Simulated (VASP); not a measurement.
A run of VASP 6.6.1:

File INCAR:

```
PREC = Accurate
ENCUT = 450
EDIFF = 1E-6
ISMEAR = 0
SIGMA = 0.02
LREAL = F
LASPH = T
NELM = 100
ALGO = Normal
ISIF = 2
LWAVE = F
LCHARG = T
GGA = PE
LELF = T
LVHAR = T
```

Contents of KPOINTS:

```
Automatic mesh
0
Gamma
  5 5 5
```

The input POSCAR:

```
SrN2
1.0
   -1.9055202593      1.9055202593      3.1450337593
    1.9055202593     -1.9055202593      3.1450337593
    1.9055202593      1.9055202593     -3.1450337593
Sr N
1 2
Direct
    0.0000000000      0.0000000000      0.0000000000
    0.4007078600      0.4007078600      0.0000000000
    0.5992921400      0.5992921400      0.0000000000
```

Potentials or basis: VASP PAW PBE potentials, release 64 (Sr_sv_GW, N_GW).

Run with:

```sh
$ cat potpaw_PBE.64/Sr_sv_GW/POTCAR potpaw_PBE.64/N_GW/POTCAR > POTCAR
$ mpirun -np 1 vasp_std > vasp.out
```

Hardware: 1 thread of Intel(R) Xeon(R) 6975P-C (Granite Rapids), on a shared host.

How long does it take, and how much memory?

Wall time 12 s on 1 thread of Intel(R) Xeon(R) 6975P-C (Granite Rapids) (shared host), peak memory 0.16 GiB. Counts: scf iterations 12, k points 18.
